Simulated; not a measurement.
Crystal: ZrNb.

```
Nb Zr
1.0
     1.72019   -2.43956    0.00000
     1.72019    2.43956    0.00000
     0.00000    0.00000    4.86949
Nb Zr
1 1
Direct
  0.00000 0.00000 0.00000
  0.50000 0.50000 0.50000
```

The cell comes from a database or a generator and needn't be the stable form of this composition.

* Program: an electronic-structure code
* Task: single point
* Functional: PBE
* Potentials or basis: built-in PAW
* Cutoff: 420 eV (not typed: the program's choice for these potentials)
* k mesh: 9 × 9 × 6
* Occupations: fermi-dirac, width 0.05 eV
* Spin: no spin polarisation

On this cell: pressure -1.5 GPa; largest force under 0.003 eV/Å; band gap on the k mesh none (metal or under the smearing width).

The same run follows on a disturbed copy (atoms moved at random, drawn with an rms of 0.05 Å):

```
Nb Zr
1.0
     1.72019   -2.43956    0.00000
     1.72019    2.43956    0.00000
     0.00000    0.00000    4.86949
Nb Zr
1 1
Direct
  0.99389 0.98166 0.99481
  0.50880 0.50644 0.51264
```

Question: What does the disturbed cell give?

Answer: The energy (extrapolated to zero smearing) moves by +8.3 meV/atom; pressure -1.3 GPa; largest force 0.333 eV/Å; band gap on the k mesh none (metal or under the smearing width).

Forces on the atoms (eV/Å):
```
Nb   0.197  0.013  0.268
Zr  -0.197 -0.013 -0.268
```

Stress tensor (GPa, compression positive):
```
-1.51  0.00  0.20
 0.00 -1.58  0.08
 0.20  0.08 -0.69
```

Timing: of two timed runs behind this (PBE single point; inputs of 2 atoms), the shorter took 1.5 s of wall time and the longer 7.8 s, on 2 threads of Arm Neoverse V2. Launch command: `dft run input.yaml --threads 2 --pin off --max-ram 5120MiB --backend cpu --events-out ev --progress --plain --runs-dir out`. The hosts were shared, and the program was a development build.
